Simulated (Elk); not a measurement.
**Changing the Hamiltonian for Na$_{2}$S**

```
Na S
1.0
     0.00000    3.24915    3.24915
     3.24915    0.00000    3.24915
     3.24915    3.24915    0.00000
Na S
2 1
Cartesian
  1.6246 1.6246 1.6246
  4.8737 4.8737 4.8737
  0.0000 0.0000 0.0000
```

Atom numbers follow the list: Na1, Na2, S3.

Structure from Materials Project entry mp-648 (possibly hypothetical), not relaxed further.

Method: DFT, PBE, all-electron APW+lo, Dirac cores, scalar-relativistic bands (Elk 11.2.3 with local patches).

Sampling and basis: a Γ-centred 7×7×7 k mesh, Fermi–Dirac smearing of 0.0136 eV, R·Kmax = 8 on the mean sphere radius, lmax = 10, no spin polarisation; Elk's stock basis has no local orbital for empty d or f shells, so empty levels can lie too high; no run of a second program bears this one out, and levels, gaps and moments can depend on Elk's basis and start.

Sphere radii are held at Na 2.20, S 2.20 bohr in all runs.

```csv
run,gap on the k mesh (eV),sphere charge Na1 (e),sphere charge S3 (e)
base (PBE),2.56,10.070,14.539
spin-orbit coupling on,2.53,10.070,14.539
TB-mBJ exchange potential,4.84,10.046,14.718
```

TB-mBJ is a potential without an energy functional, made for band gaps.

Time and hardware: 3 timed runs behind this (inputs of 3 atoms) needed 43 s to 3.4 min of wall time each, on one thread (processor not recorded).
